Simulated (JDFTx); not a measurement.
ZnS (Wurtzite-2H), 4 atoms in the cell. Symmetry: P6_3mc, No. 186, hexagonal system. Conventional cell: a = 3.811 Å, b = 3.811 Å, c = 6.234 Å, α = 90.00°, β = 90.00°, γ = 120.00°. Zn (site symmetry 3m) has 4 S at 2.31 to 2.40 Å as nearest neighbours. S (site symmetry 3m) is surrounded by 4 Zn at 2.31 to 2.40 Å. 

* Program: JDFTx 1.7.0 (patched build)
* Task: band structure
* Functional: BLYP
* Potentials or basis: PseudoDojo-SR-PBE-0.5-standard
* Cutoff: 1143 eV
* Density cutoff: 9143 eV
* k mesh: 4 × 4 × 2
* Occupations: fermi-dirac, width 0.05 eV
* Spin: no spin polarisation
* Band ratio of the Davidson solver: 1.3
* Bands: 34
* Density cutoff over wavefunction cutoff: 8
* Max SCF steps: 30
* SCF threshold on the energy: 1e-06 Ha
* Solver of the electrons: minimize
* Further solve for the empty bands: no
* Start: density of an earlier self-consistent run, held fixed
* Path: G-M-K-G-A-L-H-A-L-M-K-H

Potentials or basis: PseudoDojo-SR-PBE-0.5-standard.

Command:

```sh
$ jdftx -c 1 -i bands.in -o bands.out
```

Hardware: 1 thread of Arm Neoverse V1 (shared host).

**Question.** Estimate the wall time of this run.

**Answer.** It took 2.8 min on 1 thread of Arm Neoverse V1, with other jobs on the host, peak memory 0.28 GiB. Counts: scf iterations 0, bands 34, plane waves 6880.
